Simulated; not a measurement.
One structure, 3 elements: TiFe, TiRu, TiOs

Plane-wave DFT with scalar-relativistic PAW potentials, cutoff 420 eV, Γ-centred meshes chosen by cell and gap, Gaussian smearing with energies taken to zero width. Every cell was relaxed (cell and atoms) in a run of its own, within the symmetry of its start. Functional: PBE.

All members share space group Pm-3m and the same sites; only the element on one set of sites changes (Fe, Ru, Os). Members needn't be the stable form of their composition. Energies over the elements, where given, are against the elements' standard states in the same functional (H₂, N₂, O₂ and halogens uncorrected, Hg as a solid). The first member:

Space group Pm-3m (No. 221). a = 2.954 Å, b = 2.954 Å, c = 2.954 Å, α = 90.00°, β = 90.00°, γ = 90.00°
```csv
atom,site,symmetry,x,y,z
Ti,1b,m-3m,0.5000,0.5000,0.5000
Fe,1a,m-3m,0.0000,0.0000,0.0000
```

| compound | V (Å³/atom) | a (Å) | energy over elements (eV/atom) |
| --- | --- | --- | --- |
| TiFe | 12.89 | 2.954 | -0.428 |
| TiOs | 14.82 | 3.095 | -0.705 |

Task: Predict the member with Ru.

Result: V (Å³/atom) 14.63, a (Å) 3.081, energy over elements (eV/atom) -0.750. Interpolating linearly in period between Fe and Os would give 13.85 Å³/atom (5.3 % too small), with -0.566 eV/atom over the elements. Over the whole series the volume grows at each step down the group; all are metallic on the mesh; binding against the elements is strongest for Ru. Os is hardly larger than Ru here (14.82 against 14.63 Å³/atom), as one expects from the lanthanide contraction and relativistic shrinking of 6s.

Spin-orbit coupling is left out, which matters for the bands of heavy elements.

Cost: 7 timed runs behind this took 5.1 to 71 s of wall time each (median 9.8 s), on 1 to 4 threads of Intel Xeon Platinum 8375C (Ice Lake) or Intel Xeon Platinum 8488C (Sapphire Rapids), where recorded. Launch command of the longest: `dft run input.yaml --threads 1 --pin off --max-ram 2560MiB --backend cpu --events-out ev --progress --plain --runs-dir out`. Some hosts were shared with other jobs. The program was a development build.
